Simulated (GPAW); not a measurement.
Set up this calculation in GPAW 26.7.0, as an ASE script.

- Task: relaxation of cell and atoms
- Functional: PBEsol
- Dispersion: D4
- Potentials or basis: PAW data sets generated in the run's folder for this functional
- Cutoff: 600 eV
- Basis: pw
- k mesh: 8 × 8 × 8
- Occupations: fermi-dirac, width 0.05 eV
- Spin: no spin polarisation
- Maxiter: 150
- Optimizer: BFGS
- Fmax: 0.02 eV/Å
- Max steps: 40
- Convergence: density=1e-05 forces=0.0001

GaSb:

```
Sb Ga
1.0
     0.00000    3.05900    3.05900
     3.05900    0.00000    3.05900
     3.05900    3.05900    0.00000
Sb Ga
1 1
Direct
  0.75000 0.75000 0.75000
  0.00000 0.00000 0.00000
```

These files were run (other wordings do the same):

run.py

```python
from ase import Atoms
from ase.calculators.mixing import SumCalculator
from ase.filters import FrechetCellFilter
from ase.io import write
from ase.optimize import BFGS
from dftd4.ase import DFTD4
from gpaw import GPAW, PW, setup_paths

setup_paths.insert(0, '.')

atoms = Atoms(['Sb', 'Ga'],
              cell=[[0.0, 3.059, 3.059],
                    [3.059, 0.0, 3.059],
                    [3.059, 3.059, 0.0]],
              scaled_positions=[[0.75, 0.75, 0.75],
                                [0.0, 0.0, 0.0]],
              pbc=True)

calc = GPAW(mode=PW(600),
            xc='PBEsol',
            kpts={'size': (8, 8, 8), 'gamma': True},
            occupations={'name': 'fermi-dirac', 'width': 0.05},
            nbands=18,
            convergence={'density': 1e-05, 'forces': 0.0001},
            maxiter=150,
            txt='gpaw.txt')
atoms.calc = SumCalculator([calc, DFTD4(method='pbesol')])
opt = BFGS(FrechetCellFilter(atoms), trajectory='relax.traj', logfile='-')
done = opt.run(fmax=0.02, steps=40)
calc.write('gs.gpw')
write('result.traj', atoms)
print('Converged:', done)
print('Cell:', atoms.cell.cellpar().round(4))
print('Volume:', round(atoms.get_volume(), 4))
print(atoms.get_scaled_positions().round(5))
```

Potentials or basis: PAW data sets generated in the run's folder for this functional, pw.

The run is started by

```sh
$ gpaw-setup -f PBEsol Ga Sb
$ OMP_NUM_THREADS=1 python run.py
```

It gave:

```
Relaxed volume                         : 27.83 Å³/atom
Relaxed cell                           : a = 4.286 Å, b = 4.286 Å, c = 4.286 Å, α = 60.00°, β = 60.00°, γ = 60.00°
Space group after relaxing (to 0.05 Å) : F-43m (No. 216)
Energy gained by relaxing              : 3.5 meV/atom
Ionic steps                            : 3
Pressure after relaxing                : 0.1 GPa
Band gap on the k mesh                 : 0.24 eV, direct
Dispersion energy per atom             : -0.252 eV
```

Caveat: the real-space grid changes only in steps as the cell moves; spin-orbit coupling is left out, which moves the levels of the heavy elements.

Wall time 87 s on 1 thread of Arm Neoverse V1, on a shared host, peak memory 0.25 GiB.
